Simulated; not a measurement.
**GeP: energy and pressure over a range of volumes**

The task here is to estimate one member of a computed series from the others.

Method: DFT PBE, scalar-relativistic.

2 further runs of the same task are left out: 2 that didn't finish.

### The structure to begin with

Symmetry: I4mm, No. 107, tetragonal system. Conventional cell: a = 3.544 Å, b = 3.544 Å, c = 5.581 Å, α = 90.00°, β = 90.00°, γ = 90.00°. Ge (site symmetry 4mm) has 5 P at 2.38 to 2.54 Å as nearest neighbours. Around P (site symmetry 4mm) lie 5 Ge at 2.38 to 2.54 Å.

Coordinates:

```cif
data_structure
_symmetry_space_group_name_H-M 'P 1'
_symmetry_Int_Tables_number 1
_cell_length_a 3.7506
_cell_length_b 3.7506
_cell_length_c 3.7506
_cell_angle_alpha 123.612
_cell_angle_beta 123.612
_cell_angle_gamma 83.850
_cell_volume 35.05
loop_
_atom_site_label
_atom_site_type_symbol
_atom_site_fract_x
_atom_site_fract_y
_atom_site_fract_z
_atom_site_occupancy
Ge1 Ge 0.00000 0.00000 0.00000 1
P1 P 0.42700 0.42700 0.00000 1
```

The structure is an experimental refinement, used without relaxation.

Atoms are numbered in the order of the input: Ge1, P2.

The first run:

File input.yaml:

```yaml
crystal:
  lattice:
    - [-1.7361343008, 1.7361343008, 2.7340196198]
    - [1.7361343008, -1.7361343008, 2.7340196198]
    - [1.7361343008, 1.7361343008, -2.7340196198]
  atoms:
    - { symbol: Ge, position: [0.0, 0.0, 0.0] }
    - { symbol: P, position: [0.427, 0.427, 0.0] }
kpoints:
  mp_grid: { grid: [14, 14, 16] }
scf:
  occupations: { method: fermi_dirac, width: 0.03 }
hamiltonian:
  xc: pbe
  pseudopotentials: { kind: all_electron, lapw: { basis_error: 0.001 } }
output:
  forces: true
  stress: true
  eigenvalues: true
```

Among the steps run: Volume × 0.9405, LAPW; Volume × 0.9405, PAW; Volume × 0.98, LAPW; Volume × 0.98, PAW; Volume × 1.02, LAPW; Volume × 1.02, PAW; Volume × 1.06, LAPW; Volume × 1.06, PAW.

One table of the session follows, with a row left open; its other results are not shown here.

It belongs to the step «Fits». 

```
method  volume (Å³/atom)  F above the lowest (meV/atom)  pressure (GPa)  largest force (eV/Å)
  LAPW            16.482                           45.7            9.94                 0.172
  LAPW            17.174                              ?               ?                     ?
  LAPW            17.524                            4.7            3.09                 0.014
  LAPW            17.875                            0.0            1.24                 0.068
  LAPW            18.576                            1.7           -1.92                 0.165
   PAW            16.482                           45.6            9.92                 0.176
   PAW            17.174                           13.6            5.10                 0.049
   PAW            17.524                            4.7            3.07                 0.011
   PAW            17.875                            0.0            1.22                 0.066
   PAW            18.576                            1.8           -1.94                 0.163
```

**Question.** Estimate the row for LAPW, 17.174.

**Answer.** F above the lowest (meV/atom): 13.6; pressure (GPa): 5.12; largest force (eV/Å): 0.046.

Caveats from the session: Shape and positions are held, so a fully relaxed modulus can be lower. Warnings in the runs' records: symmetry narrowed by mesh.

Time and hardware: 10 timed runs behind this (inputs of 2 atoms) took 35 s to 4.4 min of wall time each (median 2.5 min), on one thread (processor not recorded). The program was a development build.
